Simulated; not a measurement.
K$_{2}$Au$_{3}$

```yaml
crystal:
  lattice:
    - [-2.43750, 2.77270, 5.00200]
    - [2.43750, -2.77270, 5.00200]
    - [2.43750, 2.77270, -5.00200]
  atoms:
    - { symbol: K, position: [0.69700, 0.19700, 0.50000] }
    - { symbol: K, position: [0.30300, 0.80300, 0.50000] }
    - { symbol: Au, position: [0.00000, 0.00000, 0.00000] }
    - { symbol: Au, position: [0.25360, 0.50000, 0.75360] }
    - { symbol: Au, position: [0.74640, 0.50000, 0.24640] }
```

Atom numbers follow the list: K1, K2, Au3, Au4, Au5.

The cell is COD entry 7209415, as deposited and not checked against the literature; nothing was relaxed.

Spin–orbit coupling is left out, though it moves levels of the heavy atoms by tenths of an eV or more.

All numbers are computed: DFT, PBE, all-electron LAPW, scalar-relativistic; DFT, PBE, PAW with the program's default frozen-core files, scalar-relativistic.

For LAPW: a Γ-centred 6×6×8 k mesh, Fermi–Dirac smearing of 0.08 eV, basis error target 1 meV/atom, no spin polarisation; this mesh doesn't keep the crystal's whole symmetry, which leaves small spurious terms. PAW takes a cutoff of 420 eV at this cell. The runs share mesh, smearing and spin set-up. Values come from LAPW unless marked.

```yaml
Pressure_at_this_cell: 1.57 GPa
Band_gap: "none: with an odd electron count and no spin polarisation the bands can't all be full, a metal in this set-up (spin order or a larger cell could open a gap)"
Stress_xx_yy_zz_compression_positive: 1.99, 1.35, 1.36 GPa
Largest_force: 0.121 eV/Å on Au4
Density_of_states_at_the_Fermi_level_0.2_eV_bin: 1.04 states/eV per cell
Löwdin_charges_with_0.39_e_of_the_cell_spilling_out_of_the_atomic_basis_so_their_sizes_and_signs_hang_on_that_basis: K1 0.50, Au3 -0.26, Au4 -0.18 e
Bader_charges_from_the_PAW_run: K1 +0.74, Au3 -0.49, Au4 -0.50 e
Volume_per_atom: 27.04 Å³
```

Of two timed runs behind this (inputs of 5 atoms), the shorter took 56 s of wall time and the longer 7.6 min, on 2 threads (processor not recorded). The program was a development build.
